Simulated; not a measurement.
Li4H3ClO3 — coordination and Li-6 quadrupole coupling

Cell: a computed structure from the Materials Project (it need not be an observed phase), atoms as given.

Space group P2_1/m (No. 11); a = 5.5116, b = 7.5525, c = 6.3384 Å, β = 94.38°.

```csv
site,Wyckoff,site symmetry,x,y,z
Li1,2e,m,0.9281,0.7500,0.0822
Li3,2e,m,0.6095,0.7500,0.3317
Li5,4f,1,0.3533,0.5155,0.1431
H9,2e,m,0.1786,0.7500,0.3810
H11,4f,1,0.1917,0.5358,0.7716
Cl,2e,m,0.8218,0.7500,0.6824
O17,2e,m,0.2517,0.7500,0.2459
O19,4f,1,0.7106,0.5549,0.1530
```

One atom of each set is listed.

Level of theory: DFT, PBE, plane waves and PAW, scalar-relativistic, 420 eV cutoff, Γ-centred 4×3×4 k-points, Fermi–Dirac smearing 0.02 eV.

Q(Li-6) = -0.8080 mb.

(1) Order the Li environments from the weakest to the strongest quadrupole coupling.
A. Li5: 3 O at 1.96–1.99 Å, 1 Cl at 2.52 Å; also 2 Li at 2.51–2.53 Å
B. Li1: 3 O at 1.97–1.99 Å, 1 Cl at 2.56 Å; also 3 Li at 2.45–2.85 Å
C. Li3: 3 O at 1.97–2.01 Å, 1 Cl at 2.43 Å; also 3 Li at 2.45–2.51 Å

Results:

(1) C (0.002 MHz, η = 0.29), A (0.004 MHz, η = 0.72), B (0.004 MHz, η = 0.26).

Like point charges on the first shell alone (each adding as 1/d³) would give the same order, so the shape of the shell goes a long way to explain it.

With these PAW files V_zz is typically within 2 to 3 % of all-electron values, but misses above 10 % occur on Li.

Cost: the run behind this (22 atoms in its input) took 34 s of wall time on one thread of Arm Neoverse V1. The command was `dft run input.yaml --threads 1 --pin off --max-ram 2560MiB --backend cpu --events-out ev --progress --plain --runs-dir out`. The host was shared, and the program was a development build.
